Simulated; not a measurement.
## Straining ZrGa3

Level of theory: DFT PBEsol, scalar-relativistic, plane waves, PAW. Settings: 420 eV cutoff, 10×10×4 k-mesh, Gaussian smearing of 0.10 eV, no spin polarisation.

Starting point, cell and atoms relaxed:

```
Zr Ga
1.0
     3.86179    0.00000    0.00000
     0.00000    3.86179    0.00000
     0.00000    0.00000    9.03775
Zr Ga
2 6
Cartesian
  0.0000 0.0000 0.0000
  1.9309 1.9309 4.5189
  1.9309 1.9309 0.0000
  0.0000 1.9309 2.2594
  1.9309 0.0000 2.2594
  0.0000 0.0000 4.5189
  1.9309 0.0000 6.7783
  0.0000 1.9309 6.7783
```

Deformation: shear that moves c along a by the strain times its height over the a-b plane, the cell held and the atoms relaxed, all within the symmetry that the strain leaves. Energies are extrapolated to zero smearing.

```tsv
strain (%)	ΔE (meV/atom)	a (Å)	b (Å)	c (Å)
+0.0	0.0	3.862	3.862	9.038
+1.0	0.4	3.862	3.862	9.038
+2.0	1.7	3.862	3.862	9.040
+3.0	3.9	3.862	3.862	9.042
+4.0	6.9	3.862	3.862	9.045
+6.0	15.5	3.862	3.862	9.054
```

(1) What stiffness (1/V) d²E/dε² at zero strain does a cubic fit over all points give?

Answers

(1) A cubic fit gives (1/V) d²E/dε² = 83 GPa at zero strain (the shear constant for this plane and direction).

Wall times with 8 atoms in the input, where recorded: PBEsol single point, 26 s; PBEsol relaxation (5 runs), 91 s to 1.9 min each. They ran on one thread of Arm Neoverse V2. The times give a sense of scale, and aren't a controlled comparison. The hosts were shared with other jobs. The program was a development build.
